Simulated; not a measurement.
Input of a run:

Contents of input.yaml:

```yaml
crystal:
  lattice:
    - [-2.01194419, 2.01194419, 5.20845008]
    - [2.01194419, -2.01194419, 5.20845008]
    - [2.01194419, 2.01194419, -5.20845008]
  atoms:
    - { symbol: Eu, position: [0.0, 0.0, 0.0], spin: 6.999, spin_axis: [4.041, 4.041, 4.041] }
    - { symbol: As, position: [0.63992851, 0.63992851, 0.0] }
    - { symbol: As, position: [0.36007149, 0.36007149, 0.0] }
    - { symbol: Co, position: [0.25, 0.75, 0.5], spin: 2.001, spin_axis: [1.155, 1.155, 1.155] }
    - { symbol: Co, position: [0.75, 0.25, 0.5], spin: 2.001, spin_axis: [1.155, 1.155, 1.155] }
hamiltonian:
  xc: pbesol
  pseudopotentials: { kind: paw_fr }
magnetization:
  noncollinear: true
  spin_orbit: true
kpoints:
  mp_grid: { grid: [9, 9, 9] }
  band_path:
    path:
      - [[0.0, 0.0, 0.0], [0.0, 0.0, 0.5], [-0.0746079061, 0.0746079061, 0.5], [-0.287303953, 0.287303953, 0.287303953], [0.0, 0.0, 0.0], [0.5, 0.5, -0.5], [0.287303953, 0.712696047, -0.287303953], [0.0, 0.5, 0.0], [0.25, 0.25, 0.25], [0.5, 0.5, -0.0746079061], [0.5, 0.5, -0.5]]
      - [[0.0, 0.0, 0.5], [0.25, 0.25, 0.25]]
    npoints: 14
scf:
  occupations: { method: fermi_dirac, width: 0.05 }
  n_extra_bands: 12
output:
  forces: true
  stress: true
  eigenvalues: true
  fatbands: false
  write_density: true
  write_potential: true
  elf: true
  volumetric_format: npy
```

Potentials or basis: built-in PAW.

Launch:

```console
$ dft run input.yaml --threads 2 --pin off --max-ram 5632MiB --backend cpu --events-out ev --progress --plain --runs-dir out
```

**Question.** Predict the pressure.

**Answer.** -4.2 GPa.

**Question.** What does it give for the net moment?

**Answer.** 8.29 μB per cell.

**Question.** Predict the absolute moment.

**Answer.** 8.41 μB per cell.

**Question.** Estimate the band gap on the k mesh.

**Answer.** None (metal or under the smearing width).

Stress tensor (GPa, compression positive):
```
-4.57  0.01  0.00
 0.01 -4.57  0.00
 0.00  0.00 -3.52
```

Caveat: without U or exact exchange the f levels are misplaced, which can close gaps and shift moments and volumes; the PAW data sets come from PBE, with cores solved anew for the run's functional, which leaves a small shift of forces and pressure; the thresholds are loose for stress. The state reached can hang on the start; a lower one may exist.

The PBEsol band structure with spin-orbit coupling behind this (5 atoms in its input) took 29 min of wall time on 2 threads of Arm Neoverse V1, with a peak memory of 2.6 GiB. The host was shared with other jobs. The program was a development build.
